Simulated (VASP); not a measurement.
An input for VASP 6.6.1 (GeP):

The input run.py:

```python
from ase.calculators.vasp import Vasp
from ase.dft.bandgap import bandgap
from ase.io import read

atoms = read('GeP.cif')
calc = Vasp(
    directory='calc',
    pp='PBE',
    setups='materialsproject',
    prec='Accurate',
    encut=520,
    ediff=1e-06,
    ismear=-5,
    sigma=0.05,
    lreal=False,
    lasph=True,
    nelm=93,
    algo='Normal',
    isif=2,
    lwave=False,
    lcharg=False,
    magmom=[[0.0, 0.0, 0.0], [0.0, 0.0, 0.0]],
    lorbit=11,
    lsorbit=True,
    gga_compat=False,
    metagga='TPSS',
    lhfcalc=True,
    aexx=0.1,
    lmixtau=True,
    precfock='Fast',
    hfrcut=-1,
    ivdw=12,
    vdw_s6=1.0,
    vdw_s8=2.2382,
    vdw_a1=0.4529,
    vdw_a2=4.655,
    ldau=True,
    ldautype=2,
    ldaul=[2, 2, 2, 2, 2],
    ldauu=[4.0],
    kpts=[6, 6, 6],
    gamma=True,
    nbands=31,
)
atoms.calc = calc

print('energy (eV):', atoms.get_potential_energy())
print('free energy (eV):', atoms.get_potential_energy(force_consistent=True))
print('forces (eV/A):')
print(atoms.get_forces())
print('stress (eV/A^3, Voigt):', atoms.get_stress())
print('Fermi level (eV):', calc.get_fermi_level())
gap, top, bottom = bandgap(calc)
print('band gap (eV):', gap, 'from (spin, k, band)', top, 'to', bottom)
```

File GeP.cif:

```cif
data_GeP
_cell_length_a 3.79688718
_cell_length_b 3.79688718
_cell_length_c 3.79688718
_cell_angle_alpha 124.53748469
_cell_angle_beta 124.53748469
_cell_angle_gamma 82.30552819
_space_group_name_H-M_alt 'P1'
_space_group_name_Hall 'P 1'
_space_group_IT_number 1
loop_
_space_group_symop_operation_xyz
'x,y,z'
loop_
_atom_site_label
_atom_site_type_symbol
_atom_site_symmetry_multiplicity
_atom_site_Wyckoff_symbol
_atom_site_fract_x
_atom_site_fract_y
_atom_site_fract_z
_atom_site_occupancy
Ge1 Ge 1 a 0.0052746600 0.0052746600 0.0000000000 1
P1 P 1 a 0.4217263400 0.4217263400 0.0000000000 1
```

Potentials or basis: VASP PAW PBE potentials, release 64 (Ge_d, P).

Command:

```sh
$ python run.py
```

Task: How does this run end?

Result: The run stopped without a result. It printed:

Output:

```text
Traceback (most recent call last):
  ...
ValueError: The truth value of an array with more than one element is ambiguous. Use a.any() or a.all()
```

Time and hardware: the TPSSh+D3(BJ) single point with spin-orbit coupling behind this (2 atoms in its input) lasted 3.1 s of wall time on one MPI rank of Intel Xeon Platinum 8375C (Ice Lake). The host was shared, so the time is rough.
